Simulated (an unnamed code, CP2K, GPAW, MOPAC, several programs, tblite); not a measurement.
## What each method gives for CaMoO4 (I4_1/a)

A 12-atom cell of CaMoO4 from a published structure, relaxed with r2SCAN in the unnamed code, was computed with several methods. The symmetry is I4_1/a (No. 88, tetragonal); conventional cell a = 5.226 Å, c = 11.381 Å, 12.95 Å³ an atom. Ca is surrounded by 8 O at 2.44–2.47 Å; Mo is surrounded by 4 O at 1.78 Å; O is surrounded by 1 Mo at 1.78 Å and 2 Ca at 2.44–2.47 Å. Computed at 0 K without zero-point motion; spin polarisation is off.

```cif
data_structure
_symmetry_space_group_name_H-M 'I4_1/a:1'
_symmetry_Int_Tables_number 88
_cell_length_a 5.2260
_cell_length_b 5.2260
_cell_length_c 11.3813
_cell_angle_alpha 90.000
_cell_angle_beta 90.000
_cell_angle_gamma 90.000
_cell_volume 310.84
loop_
_atom_site_label
_atom_site_type_symbol
_atom_site_symmetry_multiplicity
_atom_site_Wyckoff_symbol
_atom_site_fract_x
_atom_site_fract_y
_atom_site_fract_z
_atom_site_occupancy
Ca1 Ca 4 a 0.00000 0.50000 0.25000 1
Mo1 Mo 4 b 0.50000 0.00000 0.25000 1
O1 O 16 f 0.65057 0.24250 0.33477 1
```

Gaps and times are for a single point on this cell; volume and bulk modulus come from each method's own relaxation or energy curve at fixed shape, which is too stiff where a cell has free coordinates or axes. Times are rough, from shared hosts (Arm Neoverse V1), and each method has its own mesh and cell size. A double dagger marks a value from a curve with shape and coordinates held. A star marks a curve whose lowest point is an end point. PM6 (MOPAC), PM7 (MOPAC), GFN1-xTB (tblite), GFN2-xTB (tblite) treat a cluster of cells at its zone centre, which samples few k points: where these miss a band edge, the gap comes out too large for that reason alone. Gaps from k meshes are read at a limited set of points (mesh, symmetry points, PBE's band edges), so each method's own least gap may be somewhat smaller. xTB and the PM methods were fitted mostly to molecules, and can miss a solid's gap by electronvolts. Minimal bases can be far off for gaps. GLLB-SC's gap includes the derivative discontinuity. d marks a direct gap, i an indirect one (no mark: not told apart), a dash a value that wasn't computed or didn't pass its checks.

| method | kind | gap (eV) | own volume (Å³/atom) | bulk modulus (GPa) | atoms computed | processor time |
| --- | --- | --- | --- | --- | --- | --- |
| light PBE (260 eV and a coarse mesh) | light plane-wave | 3.45 d | – | – | 12 | 6.5 s |
| GFN1-xTB (tblite) | tight binding | 2.02 | 11.69*‡ | 142*‡ | 96 | – |
| PM7 (MOPAC) | semi-empirical | 8.77 | 14.21*‡ | 225*‡ | 96 | – |
| GFN2-xTB (tblite) | tight binding | 1.66 | – | – | 96 | – |
| PM6 (MOPAC) | semi-empirical | 7.98 | – | – | 96 | – |
| PBE | semilocal | 3.44 d | 13.46 | 163‡ | 12 | 45 s |
| PBE/SZV (CP2K) | small basis | 2.40 d | – | – | 12 | – |
| r2SCAN | semilocal | 3.81 d | 12.95 | 183‡ | 12 | 110 s |
| GLLB-SC (GPAW) | model potential | 5.50 | – | – | 12 | – |
| PBE/DZVP (CP2K) | small basis | 3.38 d | 13.40‡ | 165‡ | 12 | – |

Against r2SCAN (3.81 eV) and with closed or daggered gaps left aside, the nearest gap at the points sampled is that of light PBE (260 eV and a coarse mesh) (-0.36 eV) and the farthest that of PM7 (MOPAC) (+4.96 eV). r2SCAN is only a yardstick of convenience: semilocal gaps usually lie below measured ones, which GLLB-SC and hybrids aim to mend.

Volumes against r2SCAN's: PBE +3.9 %.

Spin-orbit coupling is left out.
